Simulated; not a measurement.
**What strain does to HfS2 (P-3m1)**

HfS2 (P-3m1) from a database structure, relaxed with r2SCAN+rVV10 in a plane-wave code. Space group P-3m1 (No. 164), trigonal; conventional cell a = 3.630 Å, c = 5.879 Å, 22.36 Å³ an atom. Around Hf lie 6 S at 2.54 Å; around S lie 3 Hf at 2.54 Å.

The axes x, y and z are those of this cell:
```yaml
crystal:
  lattice:
    - [3.63025, 0.00000, 0.00000]
    - [-1.81512, 3.14388, 0.00000]
    - [0.00000, 0.00000, 5.87871]
  atoms:
    - { symbol: Hf, position: [0.00000, 0.00000, 0.00000] }
    - { symbol: S, position: [0.66667, 0.33333, 0.75538] }
    - { symbol: S, position: [0.33333, 0.66667, 0.24462] }
```

Unstrained: PBE gives an indirect gap of 1.027 eV, from k = (-0.083, 0.003, 0.003) to L; the least direct gap is 1.893 eV at k = (0, 1/4, 1/4). With r2SCAN the valence top lies at k = (-0.083, 0.003, 0.003) and the conduction bottom at L, 1.345 eV higher; the smallest vertical gap, at k = (0, 1/4, 1/4), is 2.241 eV. With HSE06 the valence top lies at k = (-0.083, 0.003, 0.003) and the conduction bottom at L, 1.851 eV higher; the smallest vertical gap, at k = (0, 1/4, 1/4), is 2.821 eV. Meshes: PBE 12×12×4, r2SCAN 12×12×4, HSE06 6×6×4. Strains are changes of length per length, and xy shears are angles. After each strain the atoms were relaxed again with r2SCAN+rVV10 within the symmetry that the strain leaves, so tilts or polar shifts that break it weren't tested; points keep the names that they have in the unstrained zone. No spin polarisation and no zero-point or thermal motion.

Changes of the least gap in eV (an overlap counts as a negative gap):

| strain | volume change (%) | space group | PBE | r2SCAN | HSE06 |
| --- | --- | --- | --- | --- | --- |
| biaxial +3.22 % in x and y, z held | +6.5 | P-3m1 | +0.206 | +0.209 | +0.236 |
| xy shear, engineering strain (angle) -3.48 % | 0.0 | P-1 | -0.060 | -0.065 | -0.071 |

Biaxial +3.22 % in x and y, z held. HSE06: the gap goes from 1.851 to 2.087 eV (+0.236 eV); the edges go from (-0.083, 0.003, 0.003) → L to (-0.099, 0.047, 0) → L. Stress change with PBE, compression positive: xx -4.87, yy -4.87, zz -0.79 GPa.

Xy shear, engineering strain (angle) -3.48 %. HSE06: the gap goes from 1.851 to 1.780 eV (-0.071 eV); the edges go from (-0.083, 0.003, 0.003) → L to (-0.073, -0.026, 0) → L. Stress change with PBE, compression positive: xx 0.00, yy +0.11, zz 0.00, xy +1.98, xz -0.15 GPa.

No spin-orbit coupling is included; it can move band edges with weight on the heavy atoms by tenths of an eV.

Where an edge lies off the special points, it is a point of the mesh or the k point where a search put PBE's edge or least direct gap, reused for the other functionals, whose own edges may lie a little apart.

Coordinates of k points refer to the reciprocal vectors of the primitive cell of the runs.

The meshes of the hybrids are coarse, so their gaps aren't converged to the digits shown.

Wall-clock times with 3 atoms in the input: PBE single point (3 runs), 1.5 to 5 s each; r2SCAN single point (3 runs), 3.4 to 10 s each; HSE06 single point (3 runs), 50 to 67 s each. They ran on 4 threads of Arm Neoverse V1 or Intel Xeon Platinum 8488C (Sapphire Rapids). Launch command: `dft run input.yaml --threads 4 --pin off --max-ram 5529MiB --backend cpu --events-out ev --progress --plain --runs-dir out`. The times give a sense of scale, and aren't a controlled comparison. The hosts were shared with other jobs. The program was a development build.
